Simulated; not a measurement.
# Axial (c/a) deformation path in ZrSeS

The calculation used an electronic-structure code, DFT LDA, scalar-relativistic, plane waves, PAW. Settings: plane waves to 420 eV, k-mesh 12×12×6 (Γ-centred), Gaussian smearing 0.05 eV. No spin polarisation. Energies are free energies at this smearing, counted from the undisturbed cell; pressure is positive in compression.

The undisturbed cell (as given, not relaxed at this level; it stands at -4.4 GPa, and it needn't be the usual structure):

```
Zr Se S
1.0
     3.75002    0.00000    0.00000
    -1.87501    3.24762    0.00000
     0.00000    0.00000    6.23482
Zr Se S
1 1 1
Cartesian
  1.8750 1.0825 0.0780
  0.0000 2.1651 4.6972
  0.0000 0.0000 1.4596
```

The cell holds layers and no dispersion correction was added, so their binding is poorly described.

At fixed volume and fractional coordinates, lengths along (0.000, 0.000, 1.000) are scaled against those across it; ρ is that ratio over its starting value.

```tsv
ρ	ΔE (meV/atom)
0.850	100.3
0.920	34.7
0.960	12.1
1.000	0.0
1.050	-0.7
1.100	14.1
1.200	83.2
```

(1) Predict the gap on the mesh (eV) at each point.

Answers

(1)
```csv
ρ,gap on the mesh (eV)
0.850,0.60
0.920,0.73
0.960,0.74
1.000,0.59
1.050,0.32
1.100,0.04
1.200,0.00
```
Where the gap reads zero the k-mesh, chosen for the insulator, is on the coarse side.

Run times: 7 of the runs behind this (LDA single point; inputs of 3 atoms) took 15 to 17 s of wall time each (median 16 s), on one thread (processor not recorded). The program was a development build.
